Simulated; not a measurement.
# CoO (R3m): further runs

The runs below take CoO through single point, with PBEsol.

Program: an electronic-structure code. These are calculated values, not measurements. Logs are shortened: lines on timing, memory, paths and dates and some standing lists are left out, and cuts for length are marked.

## 1. The structure

It takes space group R3m (No. 160, trigonal). Conventional cell: a = 3.204 Å, b = 3.204 Å, c = 7.699 Å, α = 90.00°, β = 90.00°, γ = 120.00°. Co (site symmetry 3m) is surrounded by 4 O at 1.91 to 1.96 Å. Around O (site symmetry 3m) lie 4 Co at 1.91 to 1.96 Å.

Measurements of this composition are mostly on another form, of space group No. 225.

## 2. Single point, PBEsol

Contents of input.yaml:

```yaml
crystal:
  lattice:
    - [1.6022198417, 0.9250420569, 2.5664708903]
    - [-1.6022198417, 0.9250420569, 2.5664708903]
    - [0.0, -1.8500841138, 2.5664708903]
  atoms:
    - { symbol: Co, position: [0.99897832, 0.99897832, 0.99897832] }
    - { symbol: O, position: [0.75102103, 0.75102103, 0.75102103] }
hamiltonian:
  xc: pbesol
  pseudopotentials: { kind: paw }
kpoints:
  mp_grid: { grid: [10, 10, 10] }
scf:
  occupations: { method: fermi_dirac, width: 0.05 }
output:
  forces: true
  stress: true
  eigenvalues: true
```

Potentials or basis: built-in PAW.

Started as:

```bash
$ dft run input.yaml --threads 2 --pin off --max-ram 5632MiB --backend cpu --events-out ev --progress --plain --runs-dir out
```

The log of the run:

```text
Warning: RAYON_NUM_THREADS=2 ignored (pool sized by the plan → 2); use --threads N
Engine: dft, x86_64-unknown-linux-gnu
Pseudopotentials: kind: paw
Pseudopotential: Co, paw, valence charge 17, recommended cutoff 420 eV (normal), Co.paw
Pseudopotential: O, paw, valence charge 6, recommended cutoff 420 eV (normal), O.paw
Functional definition: PBEsol
  exchange = pbesol_x
  correlation = pbesol_c
Crystal: 2 atoms, lattice volume = 22.823 Å³
Basis set: ecut = 420 eV, 447 PW (Γ), exchange–correlation on 48×48×48 points (8 copies of the dense FFT grid, shifted against one another)
Bands: 16, of which v1, the nominal top of the filled ones, is band 12 counted from 1 (11 counted from 0)
Symmetry: 6 space group operations
Space group: R3m (ITA 160), of the structure as read, at distance tolerance 2.8e-5 Å
k-points: 116 of 1000 (time reversal used)
Non-local potential: Co, projectors of the file, l = 0: 3, l = 1: 2, l = 2: 3, l = 3: 1
Non-local potential: O, projectors of the file, l = 0: 2, l = 1: 2, l = 2: 1
PAW form: soft (Blöchl's): semilocal exchange-correlation on the pseudo side does not see the compensation charge
PAW frozen core: Co, regenerated for the run's functional, and the local potential with it (the file was generated under x = pbe(κ = 0.804, μ = 0.2195149727645171), c = pbe(β = 0.06672455060314922))
PAW frozen core: O, regenerated for the run's functional, and the local potential with it (the file was generated under x = pbe(κ = 0.804, μ = 0.2195149727645171), c = pbe(β = 0.06672455060314922))
PAW one-centre angular grid: Co, 590 points (default); XC on 64 Gauss nodes
PAW one-centre angular grid: O, 110 points (default); XC on 64 Gauss nodes
Initial density: superposition of atomic densities (neutral atoms: chi_scale 0, normalization atom), corrected by the library's trained network
Initial wavefunctions: pseudopotential atomic-orbital guess
Functional: x = pbesol(κ = 0.804, μ = 0.12345679012345678), c = pbesol(β = 0.046)
SCF iter   1: F=—  HF=-5652.223103 eV  |F-HF|=—  |Δ(HF+E_count)|=         —  Δρ=1.79e-2  dr2=4.26e-2  ethr=1.77e-3  ⟨swp⟩=5.8  Hψ=8528  notcnv=0
preconditioner: auto → LDOS  [metal: Δε(μ)=0.017 eV  Ē_g=11.412 eV  σ=0.050 eV  W_gap=0.09  n_scr=8 (ndim 8)  ℏωp=30.1 eV  f_vac=0.035  D(μ)=3.10/eV (n_scr^D=58)  β→1.0]
SCF iter   2: F=—  HF=-5652.221956 eV  |F-HF|=—  |Δ(HF+E_count)|=   1.15e-3  Δρ=1.84e-2  dr2=3.74e-2  ethr=1.85e-4  ⟨swp⟩=2.3  Hψ=4332  notcnv=0
SCF iter   3: F=—  HF=-5652.211634 eV  |F-HF|=—  |Δ(HF+E_count)|=   1.03e-2  Δρ=2.17e-3  dr2=8.36e-4  ethr=1.63e-4  ⟨swp⟩=2.8  Hψ=3564  notcnv=0
SCF iter   4: F=—  HF=-5652.211494 eV  |F-HF|=—  |Δ(HF+E_count)|=   1.40e-4  Δρ=1.26e-3  dr2=2.57e-4  ethr=3.64e-6  ⟨swp⟩=2.2  Hψ=2752  notcnv=0
SCF iter   5: F=—  HF=-5652.211472 eV  |F-HF|=—  |Δ(HF+E_count)|=   2.20e-5  Δρ=7.58e-4  dr2=6.09e-5  ethr=1.12e-6  ⟨swp⟩=1.0  Hψ=1856  notcnv=0
SCF iter   6: F=—  HF=-5652.211448 eV  |F-HF|=—  |Δ(HF+E_count)|=   2.37e-5  Δρ=1.89e-4  dr2=4.22e-6  ethr=2.65e-7  ⟨swp⟩=1.0  Hψ=1856  notcnv=0
SCF iter   7: F=—  HF=-5652.211449 eV  |F-HF|=—  |Δ(HF+E_count)|=   7.52e-7  Δρ=2.79e-5  dr2=1.47e-7  ethr=1.84e-8  ⟨swp⟩=2.0  Hψ=2583  notcnv=0
SCF iter   8: F=-5652.211449 eV  HF=-5652.211449 eV  |F-HF|=2.39e-9  |Δ(HF+E_count)|=   2.29e-8  Δρ=5.54e-6  dr2=3.05e-9  ethr=4.35e-10  ⟨swp⟩=4.5  Hψ=7013  notcnv=0
SCF 1 converged in 8 iterations: F = -5652.211449 eV  dr2 = 3.05e-9
SCF converged after 8 iterations
Free energy (F): -5652.211449 eV
Harris-Foulkes:  -5652.211449 eV  (|F-HF|=2.39e-9)
Internal energy: -5652.184928 eV  (E = F + TS)
E sigma→0 (E₀):  -5652.198188 eV
Entropy (-TS):   -0.026521 eV (-13.261 meV/atom)
Fermi energy:    11.044850 eV
--- Per-component energies (eV) ---
  E_band       = -368.296436
  E_kinetic    = 618.476740
  E_local      = -3872.335181  (includes V_loc(G=0)·N_el)
  E_nonlocal   = 512.743843
  E_hartree    = 1595.202484
  E_xc         = -226.092140
  E_vxc        = -292.063691  (∫ρ·V_xc dr)
  E_paw        = -1636.701981  (= ΣΔE_a)
  E_vpaw       = -525.528776  (= ΣTr[D̂ρ^β])
  E_aug_tail   = 0.002535  (compensation charges beyond the density's cutoff)
  E_ewald      = -2643.704935
  E_core_change = 0.223707  (= ΣΔE_core)
  E_smearing   = -0.026521  (= −TS)
  E_closure    = -0.000000  (closes the sum)
  Σ components = -5652.211449   (vs F -5652.211449, Δ=0.00e0)
--- Forces (eV/Å), atoms counted from 1 ---
  atom   1  Co     0.00000000    -0.00000000     0.17334540
  atom   2  O      0.00000000     0.00000000    -0.17335375
  max |Σ_I F_I| component: 8.35e-6 eV/Å
--- Stress (GPa, compression-positive) ---
      -22.432968      -0.000000      -0.000000
       -0.000000     -22.432968      -0.000000
       -0.000000      -0.000000     -20.224297
  P = ⅓ Tr σ = -21.6967 GPa (-216.967 kbar)
--- Band table (eV; the first three rows and the last of 116) ---
  k-point 0: bands = ["-83.7052", "-47.2053", "-47.1207", "-47.1207", "-9.2855", "5.0181", "5.0917", "5.0917", "9.7882", "9.7882", "11.0829", "12.2379", "12.2379", "12.3329", "24.9600", "24.9600"]
  k-point 1: bands = ["-83.7051", "-47.2060", "-47.1227", "-47.1210", "-9.2279", "4.8829", "5.0615", "5.1186", "9.7685", "9.7689", "11.3744", "12.1917", "12.1942", "12.2796", "24.0016", "25.0602"]
  k-point 2: bands = ["-83.7047", "-47.2078", "-47.1278", "-47.1219", "-9.0749", "4.4702", "5.1353", "5.1849", "9.7442", "9.7444", "11.2760", "12.0484", "12.1063", "12.9073", "22.1092", "25.1750"]
  k-point 115: bands = ["-83.7033", "-47.2315", "-47.1251", "-47.1251", "-8.6214", "3.8195", "5.3925", "5.3925", "9.7881", "9.9357", "9.9357", "11.3399", "11.3399", "16.6059", "18.2305", "24.5033"]
```

Wall time 1.8 s (2 threads of Intel Xeon Platinum 8375C at 2.90GHz (Ice Lake), shared host); peak memory 0.41 GiB.

What came out:

| Property | Result |
| --- | --- |
| Free energy | -5652.2114 eV |
| Pressure | -21.7 GPa |
| Largest force | 0.173 eV/Å |
| Band gap on the k mesh | none (metal or under the smearing width) |

Forces on the atoms (eV/Å):
```
Co   0.000  0.000  0.173
O    0.000  0.000 -0.173
```

Caveat: the pressure holds a Pulay correction of +0.7 GPa for the finite cutoff; an odd number of electrons without spin polarisation forces a metal; a magnetic or distorted state may lie lower; the run has no spin polarisation; semilocal functionals often make such compounds metallic where correlation or magnetic order opens a gap, which also shifts bond lengths; the PAW data sets come from PBE, with cores solved anew for the run's functional, which leaves a small shift of forces and pressure. Spin polarisation is off, so any magnetic state and its effect on volume and gap are missing.

## 3. Single point, PBEsol, collinear spin, ferromagnetic start

input.yaml: that of step 2 with these lines changed.

```diff
@@ -6,3 +6,3 @@
   atoms:
-    - { symbol: Co, position: [0.99897832, 0.99897832, 0.99897832] }
+    - { symbol: Co, position: [0.99897832, 0.99897832, 0.99897832], spin: 2.0 }
     - { symbol: O, position: [0.75102103, 0.75102103, 0.75102103] }
@@ -11,2 +11,4 @@
   pseudopotentials: { kind: paw }
+magnetization:
+  spin_polarized: true
 kpoints:
```

Potentials or basis: built-in PAW.

Started as:

```bash
$ dft run input.yaml --threads 2 --pin off --max-ram 5632MiB --backend cpu --events-out ev --progress --plain --runs-dir out
```

Run time: 6.3 s. Hardware: 2 threads of Intel Xeon Platinum 8375C at 2.90GHz (Ice Lake), shared host; peak memory 0.41 GiB.

Results (log left out):

| Quantity | Value |
| --- | --- |
| Free energy | -5652.5296 eV |
| Pressure | -7.9 GPa |
| Largest force | 0.215 eV/Å |
| Band gap on the k mesh | none (metal or under the smearing width) |
| Net moment | 2.79 μB per cell |
| Absolute moment | 2.79 μB per cell |
| Site moments | Co +2.22; O +0.32 μB |

Forces in eV/Å, atoms in the order of the input:
```
Co   0.000  0.000  0.215
O    0.000  0.000 -0.215
```

Stress tensor (GPa, compression positive):
```
-9.54  0.00  0.00
 0.00 -9.54  0.00
 0.00  0.00 -4.66
```

Levels at points of the mesh, in eV from the Fermi level:
Spin up:
```csv
k point,band 9,band 10,band 11,band 12,band 13,band 14,band 15,band 16,band 17
"(0.00, 0.00, 0.00)",-2.32,-2.32,0.00,0.25,0.25,0.41,13.77,13.77,14.35
"(0.00, 0.00, -0.50)",-2.50,-2.25,-2.24,-0.55,-0.49,5.53,6.79,13.33,13.68
"(0.00, -0.50, -0.50)",-3.19,-2.01,-1.84,-1.69,-1.62,5.07,9.77,10.88,13.93
"(-0.50, -0.50, -0.50)",-2.56,-2.27,-2.27,-0.67,-0.67,5.50,7.11,13.24,13.24
```
Spin down:
```csv
k point,band 8,band 9,band 10,band 11,band 12,band 13
"(0.00, 0.00, 0.00)",-5.03,-0.44,-0.44,0.48,2.52,2.52
"(0.00, 0.00, -0.50)",-4.83,-0.24,-0.22,0.15,1.66,1.69
"(0.00, -0.50, -0.50)",-4.54,-0.96,-0.05,0.08,0.80,0.88
"(-0.50, -0.50, -0.50)",-4.78,-0.21,-0.21,-0.01,1.54,1.54
```

Caveat: the pressure holds a Pulay correction of +0.7 GPa for the finite cutoff; a cell with one magnetic atom can't hold antiferromagnetic order, which such compounds often take; semilocal functionals often make such compounds metallic where correlation or magnetic order opens a gap, which also shifts bond lengths; the PAW data sets come from PBE, with cores solved anew for the run's functional, which leaves a small shift of forces and pressure. With open d or f shells a metallic result of PBEsol can be an artefact of self-interaction; +U or a hybrid may open a gap.

## 4. Single point, PBEsol, collinear spin, random start

input.yaml: that of step 3 with these lines changed.

```diff
@@ -6,3 +6,3 @@
   atoms:
-    - { symbol: Co, position: [0.99897832, 0.99897832, 0.99897832], spin: 2.0 }
+    - { symbol: Co, position: [0.99897832, 0.99897832, 0.99897832], spin: 1.71 }
     - { symbol: O, position: [0.75102103, 0.75102103, 0.75102103] }
```

Started as:

```bash
$ dft run input.yaml --threads 2 --pin off --max-ram 5632MiB --backend cpu --events-out ev --progress --plain --runs-dir out
```

It took 6 s on 2 threads of Intel Xeon Platinum 8375C at 2.90GHz (Ice Lake), shared host; peak memory 0.44 GiB.

The run converged. Its results:

* Free energy: -5652.5296 eV
* Pressure: -7.9 GPa
* Largest force: 0.215 eV/Å
* Band gap on the k mesh: none (metal or under the smearing width)
* Net moment: 2.79 μB per cell
* Absolute moment: 2.79 μB per cell
* Site moments: Co +2.22; O +0.32 μB

Forces on the atoms (eV/Å):
```
Co   0.000  0.000  0.215
O    0.000  0.000 -0.215
```

Stress tensor (GPa, compression positive):
```
-9.54  0.00  0.00
 0.00 -9.54  0.00
 0.00  0.00 -4.66
```

Levels at points of the mesh, in eV from the Fermi level:
Spin up:
| k point | band 10 | band 11 | band 12 | band 13 | band 14 | band 15 | band 16 | band 17 |
| --- | --- | --- | --- | --- | --- | --- | --- | --- |
| (0.00, 0.00, 0.00) | -2.32 | 0.00 | 0.25 | 0.25 | 0.41 | 13.77 | 13.77 | 14.35 |
| (0.00, 0.00, -0.50) | -2.25 | -2.24 | -0.55 | -0.49 | 5.53 | 6.79 | 13.33 | 13.68 |
| (0.00, -0.50, -0.50) | -2.01 | -1.84 | -1.69 | -1.62 | 5.07 | 9.77 | 10.88 | 13.93 |
| (-0.50, -0.50, -0.50) | -2.27 | -2.27 | -0.67 | -0.67 | 5.50 | 7.11 | 13.24 | 13.24 |
Spin down:
```tsv
k point	band 8	band 9	band 10	band 11	band 12	band 13
(0.00, 0.00, 0.00)	-5.03	-0.44	-0.44	0.48	2.52	2.52
(0.00, 0.00, -0.50)	-4.83	-0.24	-0.22	0.15	1.66	1.69
(0.00, -0.50, -0.50)	-4.54	-0.96	-0.05	0.08	0.80	0.88
(-0.50, -0.50, -0.50)	-4.78	-0.21	-0.21	-0.01	1.54	1.54
```

Caveat: the pressure holds a Pulay correction of +0.7 GPa for the finite cutoff; a cell with one magnetic atom can't hold antiferromagnetic order, which such compounds often take; semilocal functionals often make such compounds metallic where correlation or magnetic order opens a gap, which also shifts bond lengths; the PAW data sets come from PBE, with cores solved anew for the run's functional, which leaves a small shift of forces and pressure.

## 5. Single point, PBEsol, collinear spin, ferromagnetic start

input.yaml: that of step 4 with these lines changed.

```diff
@@ -6,3 +6,3 @@
   atoms:
-    - { symbol: Co, position: [0.99897832, 0.99897832, 0.99897832], spin: 1.71 }
+    - { symbol: Co, position: [0.99897832, 0.99897832, 0.99897832], spin: 3.5 }
     - { symbol: O, position: [0.75102103, 0.75102103, 0.75102103] }
```

Started as:

```bash
$ dft run input.yaml --threads 2 --pin off --max-ram 5632MiB --backend cpu --events-out ev --progress --plain --runs-dir out
```

Run time: 5.7 s. Hardware: 2 threads of Intel Xeon Platinum 8375C at 2.90GHz (Ice Lake), shared host; peak memory 0.44 GiB.

It converged, with:

```
Free energy            : -5652.5296 eV
Pressure               : -7.9 GPa
Largest force          : 0.215 eV/Å
Band gap on the k mesh : none (metal or under the smearing width)
Net moment             : 2.79 μB per cell
Absolute moment        : 2.79 μB per cell
Site moments           : Co +2.22; O +0.32 μB
```

Forces on the atoms (eV/Å):
```
Co   0.000  0.000  0.215
O    0.000  0.000 -0.215
```

Stress tensor (GPa, compression positive):
```
-9.54  0.00  0.00
 0.00 -9.54  0.00
 0.00  0.00 -4.66
```

Levels at points of the mesh, in eV from the Fermi level:
Spin up:
| k point | band 11 | band 12 | band 13 | band 14 | band 15 | band 16 |
| --- | --- | --- | --- | --- | --- | --- |
| (0.00, 0.00, 0.00) | 0.00 | 0.25 | 0.25 | 0.41 | 13.77 | 13.77 |
| (0.00, 0.00, -0.50) | -2.24 | -0.55 | -0.49 | 5.53 | 6.79 | 13.33 |
| (0.00, -0.50, -0.50) | -1.84 | -1.69 | -1.62 | 5.07 | 9.77 | 10.88 |
| (-0.50, -0.50, -0.50) | -2.27 | -0.67 | -0.67 | 5.50 | 7.11 | 13.24 |
Spin down:
| k point | band 8 | band 9 | band 10 | band 11 | band 12 | band 13 |
| --- | --- | --- | --- | --- | --- | --- |
| (0.00, 0.00, 0.00) | -5.03 | -0.44 | -0.44 | 0.48 | 2.52 | 2.52 |
| (0.00, 0.00, -0.50) | -4.83 | -0.24 | -0.22 | 0.15 | 1.66 | 1.69 |
| (0.00, -0.50, -0.50) | -4.54 | -0.96 | -0.05 | 0.08 | 0.80 | 0.88 |
| (-0.50, -0.50, -0.50) | -4.78 | -0.21 | -0.21 | -0.01 | 1.54 | 1.54 |

Caveat: the pressure holds a Pulay correction of +0.7 GPa for the finite cutoff; a cell with one magnetic atom can't hold antiferromagnetic order, which such compounds often take; semilocal functionals often make such compounds metallic where correlation or magnetic order opens a gap, which also shifts bond lengths; the PAW data sets come from PBE, with cores solved anew for the run's functional, which leaves a small shift of forces and pressure. With open d or f shells a metallic result of PBEsol can be an artefact of self-interaction; +U or a hybrid may open a gap.

## 6. The runs side by side

```csv
spin,gap on the mesh (eV),pressure (GPa),moment (μB),largest force (eV/Å)
off,none,-21.7,-,0.17
"collinear, ferromagnetic start",none,-7.9,2.79,0.22
"collinear, random start",none,-7.9,2.79,0.22
```

Alike in all rows: task single point; level PBEsol; potentials or basis built-in PAW; cell as given; k mesh 10 × 10 × 10; cutoff (eV) 420; smearing fermi-dirac 0.05 eV.

Every run on the cell as given and a fine mesh finds a metal.

Caveats: semilocal functionals often make such compounds metallic where correlation or magnetic order opens a gap, which also shifts bond lengths; the PAW data sets come from PBE, with cores solved anew for the run's functional, which leaves a small shift of forces and pressure; a cell with one magnetic atom can't hold antiferromagnetic order, which such compounds often take (some runs); an odd number of electrons without spin polarisation forces a metal (some runs); a magnetic or distorted state may lie lower (some runs).

Total energies depend on the potentials used, so only differences within one code and one set of settings carry meaning.
